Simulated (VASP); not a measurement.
# BP (R3m) in VASP: further runs

The runs below take BP through single point, with PBEsol.

Program: VASP 6.6.1. These are calculated values, not measurements. Logs are shortened: lines on timing, memory, paths and dates and some standing lists are left out, and cuts for length are marked.

**1. Starting point**

The structure is trigonal, space group R3m (No. 160). Conventional cell: a = 3.081 Å, b = 3.081 Å, c = 7.896 Å, α = 90.00°, β = 90.00°, γ = 120.00°. B (site symmetry 3m) has 4 P at 1.91 to 1.95 Å as nearest neighbours. Around P (site symmetry 3m) lie 4 B at 1.91 to 1.95 Å.

**2. Single point, PBEsol**

Contents of INCAR:

```
ALGO     = Fast           # electronic algorithm
EDIFF    = 1E-6           # SCF threshold, eV
ENCUT    = 520            # plane-wave cutoff, eV
GGA      = PS             # functional
ISIF     = 2              # what is computed and relaxed
ISMEAR   = 0              # smearing method
ISYM     = 0            
LASPH    = True           # aspherical terms in the spheres
LCHARG   = False          # write CHGCAR
LREAL    = False          # projectors in reciprocal space
LWAVE    = False          # write WAVECAR
NBANDS   = 11             # bands
NELM     = 100            # most SCF steps
PREC     = Accurate       # precision mode
SIGMA    = 0.02           # smearing width, eV
```

Contents of KPOINTS:

```
k-points
0
Gamma
  9 9 10
```

Contents of POSCAR:

```
BP
1.0
    3.0806203107      0.0000000001     -0.0000179702
   -1.5403101553      2.6678954484      0.0000179701
    1.5402942439     -0.8892892963      2.6318494877
B P
1 1
Direct
   -0.0015565576      0.0015565576      0.0046703762
    0.7515565576      0.2484434424      0.7453296238
```

Potentials or basis: VASP PAW PBE potentials, release 64 (B, P).

Run with:

```
cat potpaw_PBE.64/B/POTCAR potpaw_PBE.64/P/POTCAR > POTCAR
mpirun -np 1 vasp_std > vasp.out
```

OUTCAR:

```text
EDIFF = 1E-6
   ENCUT = 520
   GGA = PS
   ISIF = 2
   ISMEAR = 0
   ISYM = 0
   LASPH = True
   LREAL = False
   NELM = 100
   PREC = Accurate

 ion  position               nearest neighbor table
   1  0.998  0.002  0.005-   2 1.91   2 1.91   2 1.91   2 1.95
   2  0.752  0.248  0.745-   1 1.91   1 1.91   1 1.91   1 1.95

IMPORTANT INFORMATION: All symmetrisations will be switched off!
NOSYMM: (Re-)initialisation of all symmetry stuff for point group C_1.

----------------------------------------------------------------------------------------

                                     Primitive cell

  volume of cell :      21.6307

  direct lattice vectors                    reciprocal lattice vectors
     3.080620311  0.000000000 -0.000017970     0.324609210  0.187414068 -0.126651761
    -1.540310155  2.667895448  0.000017970     0.000000739  0.374826856  0.126651761
     1.540294244 -0.889289296  2.631849488     0.000002216 -0.000001280  0.379959208

  length of vectors
     3.080620311  3.080620311  3.176471869     0.395646105  0.395646105  0.379959208

  position of ions in fractional coordinates (direct lattice)
     0.998443442  0.001556558  0.004670376
     0.751556558  0.248443442  0.745329624

  ion indices of the primitive-cell ions
   primitive index   ion index
                 1           1
                 2           2

----------------------------------------------------------------------------------------

 KPOINTS: k-points

Automatic generation of k-mesh.
 Grid dimensions read from file:
 generate k-points for:    9    9   10

 Generating k-lattice:

  Cartesian coordinates                     Fractional coordinates (reciprocal lattice)
     0.036067690  0.020823785 -0.014072418     0.111111111  0.000000000 -0.000000000
     0.000000082  0.041647428  0.014072418    -0.000000000  0.111111111  0.000000000
     0.000000222 -0.000000128  0.037995921     0.000000000  0.000000000  0.100000000

  Length of vectors
     0.043960678  0.043960678  0.037995921

  Shift w.r.t. Gamma in fractional coordinates (k-lattice)
     0.000000000  0.000000000  0.000000000

 -----------------------------------------------------------------------------
|                                                                             |
|           W    W    AA    RRRRR   N    N  II  N    N   GGGG   !!!           |
|           W    W   A  A   R    R  NN   N  II  NN   N  G    G  !!!           |
[... 78 lines left out ...]
   PSTRESS=    0.0 pullay stress
   NELECT =       8.0000    total number of electrons
   NUPDOWN=      -1.0000    fix difference up-down
   EMIN   =  10.00;   EMAX   =-10.00  energy-range for DOS
   EFERMI =   0.00;   METHOD = LEGACY
   ISMEAR =     0;   SIGMA  =   0.02  broadening in eV -4-tet -1-fermi 0-gaus
   EFERMI_NEDOS =   21; number of points for ismear=-14 and -15
   IALGO  =     68    algorithm
   IMIX   =      4    mixing-type and parameters
     AMIX     =   0.40;   BMIX     =  1.00
     AMIX_MAG =   1.60;   BMIX_MAG =  1.00
  volume/ion in A,a.u.               =      10.82        72.99
  Fermi-wavevector in a.u.,A,eV,Ry     =   1.175118  2.220651 18.788318  1.380902
  Thomas-Fermi vector in A             =   2.311504
   LORBIT       =      0    0 simple, 1 ext, 2 COOP (PROOUT), +10 PAW based schemes
   GGA     = PS    functional components
   LHFCALC =     F    Hartree Fock is set to
   AEXX    =    0.0000 exact exchange contribution
   IVDW    =     0    specifies the selected vdW correction
   LEPSILON=     F    determine dielectric tensor
   LRPA    =     F    only Hartree local field effects (RPA)
 non-spin polarized calculation
 RMM-DIIS sequential band-by-band and
 Gauss-broadening in eV      SIGMA  =   0.02
  energy-cutoff  :      520.00
  volume of cell :       21.63
 maximum number of plane-waves:       598
   NGX = 11   NGY = 11   NGZ = 11

 number of electron       8.0000000 magnetization

 Free energy of the ion-electron system (eV)
  ---------------------------------------------------
  ext. energy  EPLUGINS =         0.00000000
  ---------------------------------------------------
  free energy    TOTEN  =       -13.57873006 eV

  energy without entropy =      -13.57873006  energy(sigma->0) =      -13.57873006

 E-fermi :   8.6327     XC(G=0): -11.3738

 val. band max:        8.5283559024   @ k =   0.0000   0.0000   0.0000
 cond. band min:       9.2261781926   @ k =  -0.4444   0.4444  -0.0000
 fundamental gap:      0.6978222901
 Fermi energy:         8.6326918811

 k-point     1 :       0.0000    0.0000    0.0000
  band No.  band energies     occupation
      1      -7.8637      2.00000
      2       7.9697      2.00000
      3       8.5283      2.00000
      4       8.5284      2.00000
      5      11.2298      0.00000
      6      12.0945      0.00000
      7      12.0946      0.00000
      8      16.9758      0.00000
      9      20.1914      0.00000
     10      20.7135      0.00000
     11      20.7138      0.00000
[... 309 lines left out ...]
 k-point    24 :      -0.0000    0.3333   -0.0000
  band No.  band energies     occupation
      1      -5.7467      2.00000
      2       1.3273      2.00000
      3       6.5313      2.00000
      4       6.8240      2.00000
      5      12.3602      0.00000
      6      13.0492      0.00000
      7      13.4096      0.00000
      8      18.5477      0.00000
      9      19.9481      0.00000
     10      20.9515      0.00000
     11      22.5780      0.00000

 [... further k-points ...]

------------------------ aborting loop because EDIFF is reached ----------------------------------------

  FORCE on cell =-STRESS in cart. coord.  units (eV):
  Direction    XX          YY          ZZ          XY          YZ          ZX
  --------------------------------------------------------------------------------------
  -------------------------------------------------------------------------------------
  Total        2.5886078      2.5883528     -0.0020954     -0.0002210      0.0000530     -0.0000915
  in kB      191.7373991    191.7185131     -0.1552044     -0.0163684      0.0039235     -0.0067793
  external PRESSURE =     127.7669026 kB  Pullay stress =       0.0000000 kB

 VOLUME and BASIS-vectors are now :
 -----------------------------------------------------------------------------
  energy-cutoff  :      520.00
  volume of cell :       21.63
      direct lattice vectors                 reciprocal lattice vectors
     3.080620311  0.000000000 -0.000017970     0.324609210  0.187414068 -0.126651761
    -1.540310155  2.667895448  0.000017970     0.000000739  0.374826856  0.126651761
     1.540294244 -0.889289296  2.631849488     0.000002216 -0.000001280  0.379959208

 POSITION                                       TOTAL-FORCE (eV/Angst)
 -----------------------------------------------------------------------------------
      3.08062     -0.00000      0.01227        -0.000004      0.000002      0.001276
      3.08061      0.00001      1.96159         0.000004     -0.000002     -0.001276
 -----------------------------------------------------------------------------------
    total drift:                                0.000001     -0.000000      0.000032

  FREE ENERGIE OF THE ION-ELECTRON SYSTEM (eV)
  ---------------------------------------------------
  free  energy   TOTEN  =       -13.5787300580 eV

  energy  without entropy=      -13.5787300580  energy(sigma->0) =      -13.57873006
```

OSZICAR:

```text
N       E                     dE             d eps       ncg     rms          rms(c)
DAV:   1     0.913468596558E+01    0.91347E+01   -0.40836E+03  8940   0.665E+02
DAV:   2    -0.138496424033E+02   -0.22984E+02   -0.21879E+02 11727   0.113E+02
DAV:   3    -0.144630975822E+02   -0.61346E+00   -0.61199E+00 11245   0.160E+01
DAV:   4    -0.144652065518E+02   -0.21090E-02   -0.21088E-02 10358   0.112E+00
DAV:   5    -0.144652161757E+02   -0.96239E-05   -0.96239E-05 11111   0.747E-02    0.786E+00
RMM:   6    -0.137143956406E+02    0.75082E+00   -0.39942E-01  8963   0.342E+00    0.397E+00
RMM:   7    -0.135888081121E+02    0.12559E+00   -0.15052E-01  9447   0.217E+00    0.137E+00
RMM:   8    -0.135786962384E+02    0.10112E-01   -0.17360E-02 10221   0.958E-01    0.245E-01
RMM:   9    -0.135787710836E+02   -0.74845E-04   -0.16712E-03 10621   0.301E-01    0.560E-02
RMM:  10    -0.135787256086E+02    0.45475E-04   -0.18895E-04 10446   0.116E-01    0.292E-02
RMM:  11    -0.135787330106E+02   -0.74020E-05   -0.23956E-05 10722   0.419E-02    0.120E-02
RMM:  12    -0.135787299788E+02    0.30318E-05   -0.78661E-06 10641   0.175E-02    0.161E-03
RMM:  13    -0.135787300580E+02   -0.79262E-07   -0.73777E-07  8801   0.657E-03
   1 F= -.13578730E+02 E0= -.13578730E+02  d E =-.420514E-16
```

Wall time 48 s (1 thread of Intel Xeon Platinum 8259CL at 2.50GHz (Skylake/Cascade Lake), shared host); peak memory 0.2 GiB.

What came out:

* Free energy: -13.5787 eV
* Pressure: 12.8 GPa
* Band gap on the k mesh: 0.70 eV, indirect (least direct gap 2.70 eV)

Stress tensor (GPa, compression positive):
```
19.17  0.00  0.00
 0.00 19.17  0.00
 0.00  0.00 -0.02
```

Caveat: the PAW data sets were made with another functional, which shifts forces and pressure a little; an odd mesh through Γ misses points on the zone boundary, where band edges often lie. PBEsol gaps usually lie below the measured ones, often by a third to a half.

**3. Single point, PBEsol**

This run uses another cell than the first one, of 11.21 Å³/atom, 1.036 times its volume.

Contents of INCAR:

```
SYSTEM = BP
ALGO = Normal
EDIFF = 1E-6
ENCUT = 520
GGA = PS
ISIF = 2
ISMEAR = 0
ISYM = 0
LASPH = .True.
LCHARG = .True.
LELF = .True.
LREAL = .False.
LVHAR = .True.
LWAVE = .False.
NBANDS = 11
NELM = 100
PREC = Accurate
SIGMA = 0.02
```

Contents of KPOINTS:

```
k-points
0
Gamma
  9 9 10
  0 0 0
```

Contents of POSCAR:

```
BP
1.0
    3.0806203107      0.0000000000      0.0000000000
   -1.5403101554      2.6678954485      0.0000000000
    1.5403101554     -0.8892984828      2.7277002908
B P
1 1
Direct
    0.0000000000      0.0000000000      0.0000000000
    0.7500000000      0.2500000000      0.7500000000
```

Potentials or basis: VASP PAW PBE potentials, release 64 (B, P).

Run with:

```
cat potpaw_PBE.64/B/POTCAR potpaw_PBE.64/P/POTCAR > POTCAR
mpirun -np 1 vasp_std > vasp.out
```

Wall time 42 s (1 thread of Intel Xeon Platinum 8259CL at 2.50GHz (Skylake/Cascade Lake), shared host); peak memory 0.21 GiB.

The run converged. Its results:

```yaml
Free_energy: -13.5286 eV
Pressure: 7.0 GPa
Largest_force: 0.608 eV/Å
Band_gap_on_the_k_mesh: 0.71 eV, indirect (least direct gap 1.91 eV)
```

Forces on the atoms (eV/Å):
```
B    0.000  0.000  0.608
P    0.000  0.000 -0.608
```

Stress tensor (GPa, compression positive):
```
 18.40   0.00   0.00
  0.00  18.40   0.00
  0.00   0.00 -15.96
```

Levels at points of the mesh, in eV from the valence-band top:
```csv
k point,band 2,band 3,band 4,band 5,band 6,band 7
"(0.00, 0.00, 0.00)",-0.42,0.00,0.00,1.91,3.88,3.88
"(0.00, 0.00, 0.50)",-9.49,-1.38,-1.38,4.96,4.96,5.01
```

Caveat: the PAW data sets were made with another functional, which shifts forces and pressure a little; an odd mesh through Γ misses points on the zone boundary, where band edges often lie.
